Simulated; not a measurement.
Crystal: CuO.

```
CELL_PARAMETERS angstrom
1.99097 -2.15355 0.00000
1.99097 2.15355 0.00000
0.00000 0.00000 5.15593
ATOMIC_POSITIONS crystal
Cu 0.50000 0.00000 0.00000
Cu 0.00000 0.50000 0.50000
O 0.50000 0.50000 0.25000
O 0.50000 0.50000 0.75000
```

Measurements of this composition are mostly on another form, of space group No. 15.

Base run:

| Quantity | Value |
| --- | --- |
| Program | unnamed code |
| Functional | PBE |
| Potentials or basis | built-in PAW |
| Cutoff | 420 eV (not typed: the program's choice for these potentials) |
| k mesh | 9 × 9 × 5 |
| Occupations | fermi-dirac, width 0.05 eV |
| Spin | no spin polarisation |

Its results: band gap on the k mesh none (metal or under the smearing width); pressure 1.4 GPa.

Q: The run is repeated on the same cell with these changes: hubbard terms from none to Cu d U = 3 eV; hubbard projectors from none to ortho-atomic (the default). What comes out?

A: Band gap on the k mesh none (metal or under the smearing width); pressure 2.9 GPa.

Caveats: the run has no spin polarisation; semilocal functionals often make such compounds metallic where correlation or magnetic order opens a gap, which also shifts bond lengths (some runs); U without spin polarisation on a metal has little footing (some runs).

Run times: of two timed runs behind this (inputs of 4 atoms), the shorter took 12 s of wall time and the longer 14 s, on 2 threads of Arm Neoverse V1. Launch command: `dft run input.yaml --threads 2 --pin off --max-ram 5632MiB --backend cpu --events-out ev --progress --plain --runs-dir out`. The hosts were shared, so the times are rough. The program was a development build.
